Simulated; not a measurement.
# NbB2 (P6/mmm): further runs

The runs below take NbB2 through single point, with PBEsol.

All numbers are computed with an electronic-structure code; they aren't measurements. Logs are shortened: lines on timing, memory, paths and dates and some standing lists are left out, and cuts for length are marked.

**1. The structure**

Symmetry: P6/mmm, No. 191, hexagonal system. Conventional cell: a = 3.086 Å, b = 3.086 Å, c = 3.306 Å, α = 90.00°, β = 90.00°, γ = 120.00°. Around Nb (site symmetry 6/mmm) lie 12 B at 2.43 Å. B (site symmetry -6m2) is surrounded by 3 B at 1.78 Å.

**2. Single point, PBEsol, 8.54 Å³/atom (volume scaled by 0.94)**

input.yaml reads:

```yaml
crystal:
  lattice:
    - [3.0230027315, 0.0, 0.0]
    - [-1.5115013657, 2.6179971612, 0.0]
    - [0.0, 0.0, 3.2385116754]
  atoms:
    - { symbol: Nb, position: [0.0, 0.0, 0.0] }
    - { symbol: B, position: [0.6666666667, 0.3333333333, 0.5] }
    - { symbol: B, position: [0.3333333333, 0.6666666667, 0.5] }
kpoints:
  mp_grid: { grid: [10, 10, 8] }
scf:
  occupations: { method: fermi_dirac, width: 0.05 }
hamiltonian:
  xc: pbesol
  pseudopotentials: { kind: all_electron, lapw: { basis_error: 0.001 } }
output:
  forces: true
  stress: true
  eigenvalues: true
```

Potentials or basis: all-electron LAPW, scalar-relativistic.

On the command line:

```sh
> dft run input.yaml --threads 2 --pin off --max-ram 8192MiB --backend cpu --events-out ev --progress --plain --runs-dir out
```

Standard output:

```text
Warning: RAYON_NUM_THREADS=2 ignored (pool sized by the plan → 2); use --threads N
LAPW: plane waves up to 9.047 Å⁻¹, error target 1.0e-3 eV per atom; small_component_spin mean_spin; B in spheres of 0.873 Å, 5 of its electrons in bands, Dirac shells []; Nb in spheres of 1.204 Å, 31 of its electrons in bands, Dirac shells [] (how accurate: hamiltonian.pseudopotentials.lapw.basis_error, Limitations)
Engine: dft, aarch64-unknown-linux-gnu
Pseudopotentials: kind: all_electron
Pseudopotential: Nb, LAPW, valence charge 31, lapw/all_electron/scalar/gaussian/Nb, Koelling and Harmon's equation, gaussian nucleus
Pseudopotential: B, LAPW, valence charge 5, lapw/all_electron/scalar/gaussian/B, Koelling and Harmon's equation, gaussian nucleus
Functional definition: PBEsol
  exchange = pbesol_x
  correlation = pbesol_c
Crystal: 3 atoms, lattice volume = 25.630 Å³
Basis set: ecut = 311.87187054554505 eV, 327 PW (Γ), exchange–correlation at level 2
Bands: 25, of which v1, the nominal top of the filled ones, is band 21 counted from 1 (20 counted from 0)
Symmetry: 24 space group operations
Space group: P6/mmm (ITA 191), of the structure as read, at distance tolerance 2.9e-5 Å
k-points: 70 of 800
Non-local potential: Nb, projectors of the file, none
Non-local potential: B, projectors of the file, none
Initial density: superposition of atomic densities (chi_scale 0.1, normalization cell, long waves kept (reshape's long-wave potential 0.00 eV rms))
Initial wavefunctions: plane waves of lowest kinetic energy (no species holds an atomic orbital)
Functional: x = pbesol(κ = 0.804, μ = 0.12345679012345678), c = pbesol(β = 0.046)
iter 1 solved again at ethr=2.28e-2 eV; its pass at ethr=1.00e-1 eV (dr2=9.35e0 eV) is discarded
SCF iter   1: F=—  HF=-105240.460590 eV  |F-HF|=—  |Δ(HF+E_count)|=         —  Δρ=1.42e-1  dr2=9.36e0  ethr=2.28e-2  ⟨swp⟩=2.0  Hψ=11226  notcnv=0
preconditioner: auto → none  [metal: Δε(μ)=0.031 eV  Ē_g=19.019 eV  σ=0.050 eV  W_gap=0.15  n_scr=8 (ndim 8)  ℏωp=30.2 eV  f_vac=0.000  D(μ)=0.95/eV (n_scr^D=8)  sad-step TF]
SCF iter   2: F=—  HF=-105237.460078 eV  |F-HF|=—  |Δ(HF+E_count)|=    3.00e0  Δρ=5.67e-2  dr2=1.52e0  ethr=2.28e-2  ⟨swp⟩=2.2  Hψ=4611  notcnv=0
iter 3 solved again at ethr=1.63e-4 eV; its pass at ethr=3.71e-3 eV (dr2=6.67e-2 eV) is discarded
SCF iter   3: F=—  HF=-105237.109893 eV  |F-HF|=—  |Δ(HF+E_count)|=   3.50e-1  Δρ=1.40e-2  dr2=6.68e-2  ethr=1.63e-4  ⟨swp⟩=2.0  Hψ=9283  notcnv=0
SCF iter   4: F=—  HF=-105237.072329 eV  |F-HF|=—  |Δ(HF+E_count)|=         —  Δρ=5.04e-3  dr2=4.26e-3  ethr=1.63e-4  ⟨swp⟩=2.9  Hψ=5334  notcnv=0
the basis was enlarged: its passes take 64.5 KiB over the memory plan, 2 of 2 planned eigensolver slots
SCF iter   5: F=—  HF=-105237.064783 eV  |F-HF|=—  |Δ(HF+E_count)|=   7.55e-3  Δρ=1.61e-3  dr2=3.56e-4  ethr=1.04e-5  ⟨swp⟩=2.9  Hψ=5212  notcnv=0
SCF iter   6: F=—  HF=-105237.064668 eV  |F-HF|=—  |Δ(HF+E_count)|=   1.16e-4  Δρ=2.80e-4  dr2=2.50e-5  ethr=8.69e-7  ⟨swp⟩=2.0  Hψ=4951  notcnv=0
SCF iter   7: F=—  HF=-105237.064642 eV  |F-HF|=—  |Δ(HF+E_count)|=   2.61e-5  Δρ=4.08e-5  dr2=6.50e-7  ethr=6.10e-8  ⟨swp⟩=2.3  Hψ=4972  notcnv=0
SCF iter   8: F=-105237.064641 eV  HF=-105237.064641 eV  |F-HF|=9.36e-9  |Δ(HF+E_count)|=   9.19e-7  Δρ=4.44e-6  dr2=7.39e-9  ethr=1.59e-9  ⟨swp⟩=3.0  Hψ=5101  notcnv=0
SCF 1 converged in 8 iterations: F = -105237.064641 eV  dr2 = 7.39e-9
SCF converged after 8 iterations
Free energy (F): -105237.064641 eV
Harris-Foulkes:  -105237.064641 eV  (|F-HF|=9.36e-9)
Internal energy: -105237.055137 eV  (E = F + TS)
E sigma→0 (E₀):  -105237.059889 eV
Entropy (-TS):   -0.009504 eV (-3.168 meV/atom)
Fermi energy:    21.569088 eV
--- Per-component energies (eV) ---
  E_band       = -5039.784061
  E_kinetic    = 108823.742228
  E_xc         = -3403.053561
  E_electrostatic = -210657.743804  (all electrons and nuclei)
  E_smearing   = -0.009504  (= −TS)
  E_closure    = 0.000000  (closes the sum)
  E_atoms      = -105209.714664  (free atoms, spherical and without spin; not in F)
  Σ components = -105237.064641   (vs F -105237.064641, Δ=0.00e0)
  Basis errors (estimates in eV, not in F): energy 4.8e-4 per atom: plane waves 4.4e-4 (2.4e-4 summed), levels above the bands 1.8e-42, relativity 1.2e-8, radial functions 3.8e-5, core shells 1.1e-11; eigenvalues (radial functions only) 3.1e-6; not estimated: angular momenta, meshes, grids; target (lapw.basis_error) 1.0e-3; muffin-tin radii B 0.873 Å, Nb 1.204 Å
--- Forces (eV/Å), atoms counted from 1 ---
  atom   1  Nb     0.00000000     0.00000000     0.00000000
  atom   2  B      0.00000000     0.00000000     0.00000000
  atom   3  B     -0.00000000    -0.00000000    -0.00000000
  max |Σ_I F_I| component: 3.70e-17 eV/Å
--- Stress (GPa, compression-positive) ---
       23.144896       0.000000      -0.000000
       -0.000000      23.144896      -0.000000
       -0.000000      -0.000000      18.743063
  P = ⅓ Tr σ = 21.6776 GPa (216.776 kbar)
--- Band table (eV; the first three rows and the last of 70) ---
  k-point 0: bands = ["-413.6067", "-321.7620", "-321.7363", "-321.7363", "-171.6160", "-171.6095", "-171.6095", "-171.5907", "-171.5907", "-151.1920", "-151.1740", "-33.9524", "-10.2145", "-9.6531", "-9.6531", "6.8641", "16.9289", "16.9937", "16.9937", "18.3743", "23.0360", "23.0360", "25.0344", "25.0344", "26.0979"]
  k-point 1: bands = ["-413.6067", "-321.7620", "-321.7363", "-321.7363", "-171.6160", "-171.6095", "-171.6095", "-171.5907", "-171.5907", "-151.1920", "-151.1740", "-33.9477", "-10.2882", "-9.6474", "-9.6474", "7.1465", "16.1235", "17.1800", "17.1800", "19.0856", "22.1004", "22.1004", "24.4387", "24.4387", "26.2976"]
  k-point 2: bands = ["-413.6067", "-321.7620", "-321.7363", "-321.7363", "-171.6160", "-171.6095", "-171.6095", "-171.5907", "-171.5907", "-151.1920", "-151.1740", "-33.9362", "-10.4617", "-9.6334", "-9.6334", "7.9120", "14.7383", "17.7323", "17.7323", "20.3240", "20.8345", "20.8345", "23.0531", "23.0531", "26.1500"]
  k-point 69: bands = ["-413.6067", "-321.7620", "-321.7363", "-321.7363", "-171.6160", "-171.6095", "-171.6095", "-171.5907", "-171.5907", "-151.1841", "-151.1818", "-33.7833", "-10.4307", "-10.3425", "-10.1642", "10.5473", "11.5183", "15.2441", "16.9485", "17.1590", "24.0682", "26.4478", "26.4770", "27.1558", "27.9629"]
```

It took 7.1 s on 2 threads of Arm Neoverse V1, shared host; peak memory 0.34 GiB.

What came out:

```
Free energy            : -105237.0646 eV
Pressure               : 21.7 GPa
Band gap on the k mesh : none (metal or under the smearing width)
```

**3. Single point, PBEsol, 8.73 Å³/atom (volume scaled by 0.96)**

input.yaml, as its differences from that of step 2:

```diff
@@ -2,5 +2,5 @@
   lattice:
-    - [3.0230027315, 0.0, 0.0]
-    - [-1.5115013657, 2.6179971612, 0.0]
-    - [0.0, 0.0, 3.2385116754]
+    - [3.0442921846, 0.0, 0.0]
+    - [-1.5221460923, 2.6364343684, 0.0]
+    - [0.0, 0.0, 3.2613188471]
   atoms:
```

Potentials or basis: all-electron LAPW, scalar-relativistic.

On the command line:

```sh
> dft run input.yaml --threads 2 --pin off --max-ram 8192MiB --backend cpu --events-out ev --progress --plain --runs-dir out
```

Wall time 7.1 s (2 threads of Arm Neoverse V1, shared host); peak memory 0.34 GiB.

Results (log left out):

```
Free energy            : -105237.1249 eV
Pressure               : 13.9 GPa
Band gap on the k mesh : none (metal or under the smearing width)
```

**4. Single point, PBEsol, 8.91 Å³/atom (volume scaled by 0.98)**

input.yaml, as its differences from that of step 3:

```diff
@@ -2,5 +2,5 @@
   lattice:
-    - [3.0442921846, 0.0, 0.0]
-    - [-1.5221460923, 2.6364343684, 0.0]
-    - [0.0, 0.0, 3.2613188471]
+    - [3.0652879665, 0.0, 0.0]
+    - [-1.5326439833, 2.654617249, 0.0]
+    - [0.0, 0.0, 3.283811412]
   atoms:
```

On the command line:

```sh
> dft run input.yaml --threads 2 --pin off --max-ram 8192MiB --backend cpu --events-out ev --progress --plain --runs-dir out
```

Wall time 7 s (2 threads of Arm Neoverse V1, shared host); peak memory 0.35 GiB.

Results (log left out):

```yaml
Free_energy: -105237.1599 eV
Pressure: 6.8 GPa
Band_gap_on_the_k_mesh: none (metal or under the smearing width)
```

**5. Single point, PBEsol, 9.09 Å³/atom**

input.yaml, as its differences from that of step 4:

```diff
@@ -2,5 +2,5 @@
   lattice:
-    - [3.0652879665, 0.0, 0.0]
-    - [-1.5326439833, 2.654617249, 0.0]
-    - [0.0, 0.0, 3.283811412]
+    - [3.086, 0.0, 0.0]
+    - [-1.543, 2.6725543961, 0.0]
+    - [0.0, 0.0, 3.306]
   atoms:
```

On the command line:

```sh
> dft run input.yaml --threads 2 --pin off --max-ram 8192MiB --backend cpu --events-out ev --progress --plain --runs-dir out
```

Wall time 7 s (2 threads of Arm Neoverse V1, shared host); peak memory 0.34 GiB.

It converged, with:

```
Free energy            : -105237.1721 eV
Pressure               : 0.4 GPa
Band gap on the k mesh : none (metal or under the smearing width)
```

**6. Single point, PBEsol, 9.27 Å³/atom (volume scaled by 1.02)**

input.yaml, as its differences from that of step 5:

```diff
@@ -2,5 +2,5 @@
   lattice:
-    - [3.086, 0.0, 0.0]
-    - [-1.543, 2.6725543961, 0.0]
-    - [0.0, 0.0, 3.306]
+    - [3.1064376817, 0.0, 0.0]
+    - [-1.5532188409, 2.6902539476, 0.0]
+    - [0.0, 0.0, 3.3278946778]
   atoms:
```

Potentials or basis: all-electron LAPW, scalar-relativistic.

On the command line:

```sh
> dft run input.yaml --threads 2 --pin off --max-ram 8192MiB --backend cpu --events-out ev --progress --plain --runs-dir out
```

Wall time 7 s (2 threads of Arm Neoverse V1, shared host); peak memory 0.34 GiB.

Results (log left out):

```
Free energy            : -105237.1635 eV
Pressure               : -5.4 GPa
Band gap on the k mesh : none (metal or under the smearing width)
```

**7. Single point, PBEsol, 9.45 Å³/atom (volume scaled by 1.04)**

input.yaml, as its differences from that of step 6:

```diff
@@ -2,5 +2,5 @@
   lattice:
-    - [3.1064376817, 0.0, 0.0]
-    - [-1.5532188409, 2.6902539476, 0.0]
-    - [0.0, 0.0, 3.3278946778]
+    - [3.1266099202, 0.0, 0.0]
+    - [-1.5633049601, 2.7077236186, 0.0]
+    - [0.0, 0.0, 3.349504989]
   atoms:
```

On the command line:

```sh
> dft run input.yaml --threads 2 --pin off --max-ram 8192MiB --backend cpu --events-out ev --progress --plain --runs-dir out
```

Wall time 7.1 s (2 threads of Arm Neoverse V1, shared host); peak memory 0.34 GiB.

Results (log left out):

| Item | Value |
| --- | --- |
| Free energy | -105237.1362 eV |
| Pressure | -10.6 GPa |
| Band gap on the k mesh | none (metal or under the smearing width) |

**8. Single point, PBEsol, 9.63 Å³/atom (volume scaled by 1.06)**

input.yaml, as its differences from that of step 7:

```diff
@@ -2,5 +2,5 @@
   lattice:
-    - [3.1266099202, 0.0, 0.0]
-    - [-1.5633049601, 2.7077236186, 0.0]
-    - [0.0, 0.0, 3.349504989]
+    - [3.14652517, 0.0, 0.0]
+    - [-1.573262585, 2.7249707309, 0.0]
+    - [0.0, 0.0, 3.3708399909]
   atoms:
```

On the command line:

```sh
> dft run input.yaml --threads 2 --pin off --max-ram 8192MiB --backend cpu --events-out ev --progress --plain --runs-dir out
```

It took 6.9 s on 2 threads of Arm Neoverse V1, shared host; peak memory 0.33 GiB.

Results (log left out):

* Free energy: -105237.0919 eV
* Pressure: -15.3 GPa
* Band gap on the k mesh: none (metal or under the smearing width)

**9. The reference run**

An earlier run on the cell as given: functional PBEsol; potentials or basis all-electron LAPW, scalar-relativistic; cutoff 299 eV (chosen from the basis error); basis error allowed 0.001 eV/atom; k mesh 10 × 10 × 8; occupations fermi-dirac, width 0.05 eV; no spin polarisation.

* Pressure: 0.4 GPa
* Band gap on the k mesh: none (metal or under the smearing width)
* Loewdin charges: Nb +0.61; B -0.29 e
